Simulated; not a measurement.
Input and command of a plane-wave DFT calculation:

```yaml
crystal:
  lattice:
    - [4.1524680254, 0.0, 0.0]
    - [-2.0762340127, 3.5961427984, 0.0]
    - [0.0, 0.0, 4.7628]
  atoms:
    - { symbol: Ca, position: [0.3333333333, 0.6666666667, 0.0] }
    - { symbol: Ga, position: [0.0, 0.0, 0.5568] }
    - { symbol: Si, position: [0.6666666667, 0.3333333333, 0.4337] }
    - { symbol: H, position: [0.0, 0.0, 0.925] }
basis:
  ecutwfc: 420
kpoints:
  mp_grid: { grid: [12, 12, 8] }
hamiltonian:
  xc: pbesol
scf:
  occupations: { method: gaussian, width: 0.03 }
output:
  forces: true
  stress: true
  eigenvalues: true
  write_density: true
  write_potential: true
  elf: true
  volumetric_format: npy
```

```bash
dft run input.yaml --threads 1 --pin off --max-ram 2560MiB --backend cpu --events-out ev --progress --plain --runs-dir out
```

Processor: Arm Neoverse V1, 1 thread, on a host shared with other jobs.

**Question.** How long does it run, and how much memory does it take?

**Answer.** About 23 s on 1 thread of Arm Neoverse V1 (shared host), peak memory 0.45 GiB. It solves 18 bands at 131 k points (the mesh reduced by symmetry) with about 1353 plane waves, in 7 SCF iterations.
